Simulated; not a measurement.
**Te₂W: a line through a two-coordinate scan**

One line of a two-coordinate grid on Te₂W (P-6m2, No. 187; 9 atoms in the cell): equal normal strain along x, y and z is varied, at amplitude of mode 4 (9 cm⁻¹) = 0.000 Å.

Method: DFT PBE+D3(BJ), scalar-relativistic, plane waves, PAW.

## Step 1: Starting point

Symmetry: P-6m2, No. 187, hexagonal system. The conventional cell has a = 3.500 Å, b = 3.500 Å, c = 21.353 Å, α = 90.00°, β = 90.00°, γ = 120.00°. Te (site symmetry 3m) has 3 W at 2.72 Å as nearest neighbours. W (site symmetry 3m) has 6 Te at 2.72 Å as nearest neighbours. W (site symmetry -6m2) is surrounded by 6 Te at 2.72 Å.

Structure file:

```xyz
9
Lattice="3.4997 0.0000 0.0000 -1.7499 3.0309 0.0000 0.0000 0.0000 21.3531" Properties=species:S:1:pos:R:3 pbc="T T T"
Te    0.0000    0.0000    1.8259
Te    0.0000    2.0206   12.6625
Te    0.0000    2.0206    5.0379
Te    0.0000    2.0206   16.3152
Te    0.0000    2.0206    8.6907
Te    0.0000    0.0000   19.5273
W     0.0000    0.0000   14.4882
W     0.0000    0.0000    6.8649
W     0.0000    2.0206    0.0000
```

It goes back to an entry of the Materials Project, which need not be the stable form.

This cell was relaxed beforehand with the same method: volume 25.17 Å³/atom, gap on the mesh 0.87 eV.

## Step 2: What is varied

The energy is mapped over a normal mode and a strain (zone-centre modes of the cell shown) (x along [1 0 0], y along [1 2 0], z along [0 0 1] of the conventional cell).

The axes are (1) amplitude of mode 4 (9 cm⁻¹), largest displacement in the unstrained cell: 7 values from −0.700 Å; (2) equal normal strain along x, y and z: 7 values from −2.50 %.

Nothing else is relaxed (the pattern is fixed in fractional coordinates). Energies count from the relaxed high-symmetry cell. Points are written as (first, second).

The modes come from a phonon run on the reference cell, made beforehand.

The patterns, per unit of each coordinate (Å):

```
atom      x1     y1     z1
 Te1  -0.033  0.000  0.000
 Te2   1.000  0.000  0.000
 Te3  -0.947  0.000  0.000
 Te4   0.947  0.000  0.000
 Te5  -1.000  0.000  0.000
 Te6   0.033  0.000  0.000
  W7   0.972  0.000  0.000
  W8  -0.972  0.000  0.000
  W9   0.000  0.000  0.000
```

## Step 3: Grid point (0.000 Å, −2.50 %)

The input, input.yaml:

```yaml
crystal:
  lattice:
    - [3.41224212, 0.0, 0.0]
    - [-1.70612106, 2.9550883598, 0.0]
    - [0.0, 0.0, 20.8192918273]
  atoms:
    - { symbol: Te, position: [0.0, 0.0, 0.0855078427] }
    - { symbol: Te, position: [0.3333333333, 0.6666666667, 0.5930031633] }
    - { symbol: Te, position: [0.3333333333, 0.6666666667, 0.2359315455] }
    - { symbol: Te, position: [0.3333333333, 0.6666666667, 0.7640684545] }
    - { symbol: Te, position: [0.3333333333, 0.6666666667, 0.4069968367] }
    - { symbol: Te, position: [0.0, 0.0, 0.9144921573] }
    - { symbol: W, position: [0.0, 0.0, 0.678506369] }
    - { symbol: W, position: [0.0, 0.0, 0.321493631] }
    - { symbol: W, position: [0.3333333333, 0.6666666667, 0.0] }
basis:
  ecutwfc: 420
kpoints:
  mp_grid: { grid: [9, 9, 2] }
hamiltonian:
  xc: pbe
  pseudopotentials: { kind: paw, paw: { folder: soft_1 } }
  dispersion: d3bj
scf:
  occupations: { method: gaussian, width: 0.05 }
output:
  forces: true
  stress: true
  eigenvalues: true
```

Started as:

```
> dft run input.yaml --threads 4 --pin off --max-ram 8192MiB --backend cpu --events-out ev --progress --plain --runs-dir out
```

Output, cut to the lines that bear on the results:

```text
Warning: RAYON_NUM_THREADS=4 ignored (pool sized by the plan → 4); use --threads N
[...]
Pseudopotentials: kind: paw
Pseudopotential: Te, paw, valence charge 16, recommended cutoff 420 eV (normal), <dir>
Pseudopotential: W, paw, valence charge 14, recommended cutoff 420 eV (normal), <dir>
Functional definition: PBE
[...]
Crystal: 9 atoms, lattice volume = 209.931 Å³
Basis set: ecut = 420 eV, 4089 PW (Γ), exchange–correlation on 48×48×288 points (8 copies of the dense FFT grid, shifted against one another)
Bands: 83, of which v1, the nominal top of the filled ones, is band 69 counted from 1 (68 counted from 0)
Symmetry: 12 space group operations
Space group: P-6m2 (ITA 187), of the structure as read, at distance tolerance 5.9e-5 Å
k-points: 24 of 162 (time reversal used)
[...]
SCF iter   1: F=—  HF=-73043.386343 eV  |F-HF|=—  |Δ(HF+E_count)|=         —  Δρ=3.28e-2  dr2=2.40e0  ethr=3.10e-3  ⟨swp⟩=7.2  Hψ=7818  notcnv=0
[...]
SCF iter  11: F=-73042.735925 eV  HF=-73042.735925 eV  |F-HF|=1.28e-8  |Δ(HF+E_count)|=   1.25e-7  Δρ=2.57e-6  dr2=3.23e-8  ethr=7.25e-11  ⟨swp⟩=11.5  Hψ=6980  notcnv=0
[...]
SCF converged after 11 iterations
Free energy (F): -73042.735925 eV
[...]
E sigma→0 (E₀):  -73042.735925 eV
Fermi energy:    14.614358 eV
[...]
--- Forces (eV/Å), atoms counted from 1 ---
  atom   1  Te    -0.00000000    -0.00000000     1.25552441
  atom   2  Te     0.00000000     0.00000000    -1.28885741
  atom   3  Te     0.00000000     0.00000000    -1.25751258
  atom   4  Te    -0.00000000     0.00000000     1.25751258
  atom   5  Te    -0.00000000     0.00000000     1.28885741
  atom   6  Te     0.00000000    -0.00000000    -1.25552441
  atom   7  W      0.00000000    -0.00000000    -0.00026649
  atom   8  W      0.00000000    -0.00000000     0.00026649
[...]
--- Stress (GPa, compression-positive) ---
        8.984075      -0.000000      -0.000000
       -0.000000       8.984075       0.000000
       -0.000000       0.000000      11.659013
  P = ⅓ Tr σ = 9.8757 GPa (98.757 kbar)
--- Band table (eV; the first three rows and the last of 24) ---
[...]
```

Run time: 19 s. Hardware: 4 threads of Arm Neoverse N1, shared host; peak memory 0.82 GiB.

That is 0.476 eV from the zero.

## Step 4: Grid point (0.000 Å, −1.67 %)

Edit input.yaml of step 3 so:

```diff
@@ -2,5 +2,5 @@
   lattice:
-    - [3.41224212, 0.0, 0.0]
-    - [-1.70612106, 2.9550883598, 0.0]
-    - [0.0, 0.0, 20.8192918273]
+    - [3.4412899247, 0.0, 0.0]
+    - [-1.7206449624, 2.9802444966, 0.0]
+    - [0.0, 0.0, 20.9965227219]
   atoms:
```

Started as:

```
> dft run input.yaml --threads 4 --pin off --max-ram 8192MiB --backend cpu --events-out ev --progress --plain --runs-dir out
```

Output, cut to the lines that bear on the results:

```text
Warning: RAYON_NUM_THREADS=4 ignored (pool sized by the plan → 4); use --threads N
[...]
Pseudopotentials: kind: paw
Pseudopotential: Te, paw, valence charge 16, recommended cutoff 420 eV (normal), <dir>
Pseudopotential: W, paw, valence charge 14, recommended cutoff 420 eV (normal), <dir>
Functional definition: PBE
[...]
Crystal: 9 atoms, lattice volume = 215.338 Å³
Basis set: ecut = 420 eV, 4175 PW (Γ), exchange–correlation on 48×48×288 points (8 copies of the dense FFT grid, shifted against one another)
Bands: 83, of which v1, the nominal top of the filled ones, is band 69 counted from 1 (68 counted from 0)
Symmetry: 12 space group operations
Space group: P-6m2 (ITA 187), of the structure as read, at distance tolerance 6.0e-5 Å
k-points: 24 of 162 (time reversal used)
[...]
SCF iter  11: F=-73043.005911 eV  HF=-73043.005911 eV  |F-HF|=2.69e-8  |Δ(HF+E_count)|=   1.58e-7  Δρ=2.50e-6  dr2=4.98e-8  ethr=7.25e-11  ⟨swp⟩=11.1  Hψ=7278  notcnv=0
[...]
SCF converged after 11 iterations
Free energy (F): -73043.005911 eV
[...]
E sigma→0 (E₀):  -73043.005911 eV
Fermi energy:    14.137825 eV
[...]
--- Forces (eV/Å), atoms counted from 1 ---
  atom   1  Te     0.00000000     0.00000000     0.80322229
  atom   2  Te     0.00000000    -0.00000000    -0.82516321
  atom   3  Te     0.00000000    -0.00000000    -0.80487851
  atom   4  Te     0.00000000    -0.00000000     0.80487851
  atom   5  Te     0.00000000    -0.00000000     0.82516321
  atom   6  Te     0.00000000     0.00000000    -0.80322229
  atom   7  W      0.00000000     0.00000000    -0.00020366
  atom   8  W      0.00000000     0.00000000     0.00020366
[...]
--- Stress (GPa, compression-positive) ---
        5.642604       0.000000       0.000000
        0.000000       5.642604       0.000000
        0.000000       0.000000       7.325934
  P = ⅓ Tr σ = 6.2037 GPa (62.037 kbar)
--- Band table (eV; the first three rows and the last of 24) ---
[...]
```

Run time: 21 s. Hardware: 4 threads of Arm Neoverse N1, shared host; peak memory 0.83 GiB.

That is 0.206 eV from the zero.

## Step 5: Grid point (0.000 Å, −0.83 %)

Edit input.yaml of step 4 so:

```diff
@@ -2,5 +2,5 @@
   lattice:
-    - [3.4412899247, 0.0, 0.0]
-    - [-1.7206449624, 2.9802444966, 0.0]
-    - [0.0, 0.0, 20.9965227219]
+    - [3.470687703, 0.0, 0.0]
+    - [-1.7353438515, 3.0057037194, 0.0]
+    - [0.0, 0.0, 21.1758889284]
   atoms:
```

Started as:

```
> dft run input.yaml --threads 4 --pin off --max-ram 8192MiB --backend cpu --events-out ev --progress --plain --runs-dir out
```

Output, cut to the lines that bear on the results:

```text
[...]
SCF converged after 11 iterations
Free energy (F): -73043.162692 eV
[...]
E sigma→0 (E₀):  -73043.162692 eV
Fermi energy:    13.670461 eV
[...]
--- Forces (eV/Å), atoms counted from 1 ---
  atom   1  Te    -0.00000000    -0.00000000     0.38090510
  atom   2  Te     0.00000000     0.00000000    -0.39216803
  atom   3  Te     0.00000000     0.00000000    -0.38222832
  atom   4  Te     0.00000000     0.00000000     0.38222832
  atom   5  Te    -0.00000000     0.00000000     0.39216803
  atom   6  Te    -0.00000000    -0.00000000    -0.38090510
  atom   7  W      0.00000000    -0.00000000    -0.00016912
  atom   8  W      0.00000000    -0.00000000     0.00016912
[...]
--- Stress (GPa, compression-positive) ---
        2.637170       0.000000       0.000000
        0.000000       2.637170       0.000000
        0.000000       0.000000       3.419331
  P = ⅓ Tr σ = 2.8979 GPa (28.979 kbar)
--- Band table (eV; the first three rows and the last of 24) ---
[...]
```

It took 20 s on 4 threads of Arm Neoverse N1, shared host; peak memory 0.86 GiB.

On the map this point reads 0.049 eV.

## Step 6: Grid point (0.000 Å, 0.83 %)

Edit input.yaml of step 5 so:

```diff
@@ -2,5 +2,5 @@
   lattice:
-    - [3.470687703, 0.0, 0.0]
-    - [-1.7353438515, 3.0057037194, 0.0]
-    - [0.0, 0.0, 21.1758889284]
+    - [3.5287833124, 0.0, 0.0]
+    - [-1.7643916562, 3.056015993, 0.0]
+    - [0.0, 0.0, 21.5303507174]
   atoms:
```

Started as:

```
> dft run input.yaml --threads 4 --pin off --max-ram 8192MiB --backend cpu --events-out ev --progress --plain --runs-dir out
```

Output, cut to the lines that bear on the results:

```text
[...]
SCF converged after 11 iterations
Free energy (F): -73043.165453 eV
[...]
E sigma→0 (E₀):  -73043.165453 eV
Fermi energy:    12.815833 eV
[...]
--- Forces (eV/Å), atoms counted from 1 ---
  atom   1  Te    -0.00000000     0.00000000    -0.35760361
  atom   2  Te     0.00000000    -0.00000000     0.36513423
  atom   3  Te     0.00000000    -0.00000000     0.35683713
  atom   4  Te     0.00000000    -0.00000000    -0.35683713
  atom   5  Te    -0.00000000    -0.00000000    -0.36513423
  atom   6  Te    -0.00000000     0.00000000     0.35760361
  atom   7  W      0.00000000     0.00000000    -0.00016355
  atom   8  W     -0.00000000     0.00000000     0.00016355
[...]
--- Stress (GPa, compression-positive) ---
       -2.326323       0.000000       0.000000
        0.000000      -2.326323       0.000000
        0.000000       0.000000      -3.055004
  P = ⅓ Tr σ = -2.5692 GPa (-25.692 kbar)
--- Band table (eV; the first three rows and the last of 24) ---
[...]
```

Run time: 21 s. Hardware: 4 threads of Arm Neoverse N1, shared host; peak memory 0.88 GiB.

On the map this point reads 0.047 eV.

## Step 7: Grid point (0.000 Å, 1.67 %)

Edit input.yaml of step 6 so:

```diff
@@ -2,5 +2,5 @@
   lattice:
-    - [3.5287833124, 0.0, 0.0]
-    - [-1.7643916562, 3.056015993, 0.0]
-    - [0.0, 0.0, 21.5303507174]
+    - [3.5581810907, 0.0, 0.0]
+    - [-1.7790905454, 3.0814752158, 0.0]
+    - [0.0, 0.0, 21.7097169239]
   atoms:
```

Started as:

```
> dft run input.yaml --threads 4 --pin off --max-ram 8192MiB --backend cpu --events-out ev --progress --plain --runs-dir out
```

Output, cut to the lines that bear on the results:

```text
[...]
SCF converged after 11 iterations
Free energy (F): -73043.028740 eV
[...]
E sigma→0 (E₀):  -73043.028740 eV
Fermi energy:    12.401907 eV
[...]
--- Forces (eV/Å), atoms counted from 1 ---
  atom   1  Te    -0.00000000    -0.00000000    -0.68672419
  atom   2  Te     0.00000000     0.00000000     0.70270932
  atom   3  Te     0.00000000     0.00000000     0.68620155
  atom   4  Te     0.00000000     0.00000000    -0.68620155
  atom   5  Te     0.00000000     0.00000000    -0.70270932
  atom   6  Te    -0.00000000    -0.00000000     0.68672419
  atom   7  W     -0.00000000     0.00000000    -0.00020244
  atom   8  W     -0.00000000     0.00000000     0.00020244
[...]
--- Stress (GPa, compression-positive) ---
       -4.405928      -0.000000       0.000000
       -0.000000      -4.405928       0.000000
        0.000000       0.000000      -5.777245
  P = ⅓ Tr σ = -4.8630 GPa (-48.630 kbar)
--- Band table (eV; the first three rows and the last of 24) ---
[...]
```

Run time: 22 s. Hardware: 4 threads of Arm Neoverse N1, shared host; peak memory 0.89 GiB.

Energy on the map's scale: 0.183 eV.

## Step 8: The run at (0.000 Å, 2.50 %)

Edit input.yaml of step 7 so:

```diff
@@ -2,5 +2,5 @@
   lattice:
-    - [3.5581810907, 0.0, 0.0]
-    - [-1.7790905454, 3.0814752158, 0.0]
-    - [0.0, 0.0, 21.7097169239]
+    - [3.5872288954, 0.0, 0.0]
+    - [-1.7936144477, 3.1066313526, 0.0]
+    - [0.0, 0.0, 21.8869478185]
   atoms:
```

Started as:

```
> dft run input.yaml --threads 4 --pin off --max-ram 8192MiB --backend cpu --events-out ev --progress --plain --runs-dir out
```

Output, cut to the lines that bear on the results:

```text
Warning: RAYON_NUM_THREADS=4 ignored (pool sized by the plan → 4); use --threads N
[...]
Pseudopotentials: kind: paw
Pseudopotential: Te, paw, valence charge 16, recommended cutoff 420 eV (normal), <dir>
Pseudopotential: W, paw, valence charge 14, recommended cutoff 420 eV (normal), <dir>
Functional definition: PBE
[...]
Crystal: 9 atoms, lattice volume = 243.912 Å³
Basis set: ecut = 420 eV, 4675 PW (Γ), exchange–correlation on 48×48×300 points (8 copies of the dense FFT grid, shifted against one another)
Bands: 83, of which v1, the nominal top of the filled ones, is band 69 counted from 1 (68 counted from 0)
Symmetry: 12 space group operations
Space group: P-6m2 (ITA 187), of the structure as read, at distance tolerance 6.2e-5 Å
k-points: 24 of 162 (time reversal used)
[...]
SCF converged after 11 iterations
Free energy (F): -73042.812897 eV
[...]
E sigma→0 (E₀):  -73042.812897 eV
Fermi energy:    12.003815 eV
[...]
--- Forces (eV/Å), atoms counted from 1 ---
  atom   1  Te     0.00000000    -0.00000000    -0.98501956
  atom   2  Te    -0.00000000     0.00000000     1.00871379
  atom   3  Te     0.00000000     0.00000000     0.98470831
  atom   4  Te     0.00000000    -0.00000000    -0.98470831
  atom   5  Te     0.00000000    -0.00000000    -1.00871379
  atom   6  Te     0.00000000     0.00000000     0.98501956
  atom   7  W      0.00000000     0.00000000    -0.00026842
  atom   8  W      0.00000000     0.00000000     0.00026842
[...]
--- Stress (GPa, compression-positive) ---
       -6.211456       0.000000      -0.000000
        0.000000      -6.211456      -0.000000
       -0.000000      -0.000000      -8.146604
  P = ⅓ Tr σ = -6.8565 GPa (-68.565 kbar)
--- Band table (eV; the first three rows and the last of 24) ---
[...]
```

Wall time 23 s (4 threads of Arm Neoverse N1, shared host); peak memory 0.9 GiB.

That is 0.399 eV from the zero.

## Step 9: Changed: symmetry.detect false, occupations.method cold, occupations.width 0.001

Edit input.yaml of step 8 so:

```diff
@@ -15,2 +15,3 @@
     - { symbol: W, position: [0.3333333333, 0.6666666667, 0.0] }
+  symmetry: { detect: false }
 basis:
@@ -24,6 +25,6 @@
 scf:
-  occupations: { method: gaussian, width: 0.05 }
+  occupations: { method: cold, width: 0.001 }
 output:
   forces: true
+  eigenvalues: true
   stress: true
-  eigenvalues: true
```

Started as:

```
> dft run input.yaml --threads 4 --pin off --max-ram 8192MiB --backend cpu --events-out ev --progress --plain --runs-dir out
```

Output, cut to the lines that bear on the results:

```text
Warning: RAYON_NUM_THREADS=4 ignored (pool sized by the plan → 4); use --threads N
[...]
Pseudopotentials: kind: paw
Pseudopotential: Te, paw, valence charge 16, recommended cutoff 420 eV (normal), <dir>
Pseudopotential: W, paw, valence charge 14, recommended cutoff 420 eV (normal), <dir>
Functional definition: PBE
[...]
Crystal: 9 atoms, lattice volume = 243.912 Å³
Basis set: ecut = 420 eV, 4675 PW (Γ), exchange–correlation on 48×48×300 points (8 copies of the dense FFT grid, shifted against one another)
Bands: 83, of which v1, the nominal top of the filled ones, is band 69 counted from 1 (68 counted from 0)
Symmetry: 1 space group operations
k-points: 82 of 162 (time reversal used)
[...]
SCF iter   1: F=—  HF=-73043.838641 eV  |F-HF|=—  |Δ(HF+E_count)|=         —  Δρ=3.68e-2  dr2=4.91e0  ethr=3.10e-3  ⟨swp⟩=6.0  Hψ=25306  notcnv=0  defer=3
[...]
Fermi energy:    12.006159 eV
Step filling:    the computed levels leave a gap of 0.8292 eV = 829.2 smearing widths at the electron count; against every level under it full and every level over it empty, smearing changes F+E_penalty+E_count by +0.00e0 meV and its σ→0 estimate by +0.00e0 meV
[...]
--- Forces (eV/Å), atoms counted from 1 ---
  atom   1  Te     0.00000001     0.00000001    -0.98502593
  atom   2  Te     0.00000000    -0.00000000     1.00874041
  atom   3  Te    -0.00000001     0.00000000     0.98470996
  atom   4  Te    -0.00000000    -0.00000000    -0.98472998
  atom   5  Te     0.00000001    -0.00000000    -1.00871860
  atom   6  Te    -0.00000001     0.00000000     0.98502573
  atom   7  W     -0.00000001     0.00000000    -0.00026773
  atom   8  W     -0.00000000     0.00000001     0.00026761
[...]
--- Stress (GPa, compression-positive) ---
       -6.211507      -0.000000       0.000000
       -0.000000      -6.211507       0.000000
        0.000000       0.000000      -8.146660
  P = ⅓ Tr σ = -6.8566 GPa (-68.566 kbar)
--- Band table (eV; the first three rows and the last of 82) ---
[...]
```

It took 77 s on 4 threads of Arm Neoverse N1, shared host; peak memory 1.4 GiB.

```
    run     ending       energy change  pressure (GPa)  gap (eV)  force (eV/Å)  cycles  time
 step 8  converged                   0            -6.9      0.83          1.01      11  23 s
variant  converged  0.0 meV/atom (σ→0)            -6.9      0.83          1.01      11  77 s
```

The changed input (use of symmetry and smearing) leaves the energy the same to the digits printed. Cost: 77 s against 23 s.

## Step 10: The line in numbers

| equal normal strain along x, y and z (%) | step | energy (eV) | slope (eV per %) | pressure (GPa) | band gap on the k-mesh (eV) | largest force on an atom (eV/Å) |
| --- | --- | --- | --- | --- | --- | --- |
| −2.50 | 3 | 0.476 | −0.40 | 9.9 | 0.825 | 1.29 |
| −1.67 | 4 | 0.206 | −0.25 | 6.2 | 0.851 | 0.82 |
| −0.83 | 5 | 0.049 | −0.12 | 2.9 | 0.874 | 0.39 |
| 0.00 | – | 0.000 | 0.00 | 0.0 | 0.867 | 0.00 |
| 0.83 | 6 | 0.047 | 0.11 | −2.6 | 0.854 | 0.36 |
| 1.67 | 7 | 0.183 | 0.21 | −4.9 | 0.841 | 0.70 |
| 2.50 | 8 | 0.399 | 0.31 | −6.9 | 0.829 | 1.01 |

Energies count from the relaxed high-symmetry cell. Rows without a step come from runs not printed here or follow by symmetry. Slopes come from the forces (and the stress, where the cell changes), not from differences of energies.

```
                                                                                                      run       outcome
step 9, run with symmetry.detect false, occupations.method cold, occupations.width 0.001 (against step 8)  0.0 meV/atom
```

What this shows: Along the line the energy is lowest at 0.00 %, 0.000 eV from the zero. Energies and slopes round the minimum, fitted together, put the minimum at 0.000 %, with a curvature of about 0.14 eV per %². The highest point computed, at −2.50 %, lies 0.476 eV above the lowest. This is one cut through a surface in two coordinates; it holds the lowest point sampled, which need not be a minimum. These runs have no spin-orbit coupling; with Te, W it would split and shift bands.

These are semilocal Kohn-Sham gaps, which aren't the measured quantity. Such gaps usually fall short of the measured ones; spin-orbit coupling, left out here, narrows gaps with Te, so the two errors partly cancel.
